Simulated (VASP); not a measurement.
# HgS: molecular dynamics with a monitored distance, by stops when the distance exceeds

HgS, F-43m (no. 216), 8 atoms in the cell. PBE, molecular dynamics; PAW potentials Hg, S (PBE set).

| Stops when the distance exceeds (Å) | Largest distance met (Å) | Steps run | Mean temperature (K) | Time (s) |
|---|---|---|---|---|
| 2.686 | 2.622 | 80 | 670 | 110 |
| 4.054 | 2.622 | 80 | 670 | 102 |

Limits: 160 fs of 8 atoms are too short for converged averages; the distance is that to the nearest periodic copy, which so small a cell caps.

## Input of the first row

INCAR:
```
GGA = PE
PREC = Normal
ENCUT = 260
EDIFF = 1E-5
NELMIN = 4
NELM = 60
ALGO = Normal
LREAL = Auto
LASPH = T
ISMEAR = 0
SIGMA = 0.05
ISYM = 0
LWAVE = F
LCHARG = F
IBRION = 0
NSW = 80
POTIM = 2.0
TEBEG = 1000
TEEND = 1000
ISIF = 2
MDALGO = 1
ANDERSEN_PROB = 0.05
RANDOM_SEED = 274016 0 0
VALUE_MAX = 2.686
VALUE_MIN = 1.267
KPAR = 2
```

KPOINTS:
```
k-points
0
Monkhorst-Pack
  2 2 2
```

ICONST:
```
R 1 7 7
```

POSCAR:
```
HgS
1.0
    5.8517000000      0.0000000000      0.0000000000
    0.0000000000      5.8517000000      0.0000000000
    0.0000000000      0.0000000000      5.8517000000
Hg S
4 4
Direct
    0.0000000000      0.0000000000      0.0000000000
    0.0000000000      0.5000000000      0.5000000000
    0.5000000000      0.0000000000      0.5000000000
    0.5000000000      0.5000000000      0.0000000000
    0.2500000000      0.2500000000      0.2500000000
    0.2500000000      0.7500000000      0.7500000000
    0.7500000000      0.2500000000      0.7500000000
    0.7500000000      0.7500000000      0.2500000000
```

Commands:
```
cat potpaw_PBE.64/Hg/POTCAR potpaw_PBE.64/S/POTCAR > POTCAR
mpirun -np 2 vasp_std > vasp.out
```

Changes of the last row against the first:
```
- VALUE_MAX = 2.686
+ VALUE_MAX = 4.054
```

VASP 6.6.1 took 110 s on 2 cores (Intel Xeon 6975P-C (Granite Rapids)), a shared host.
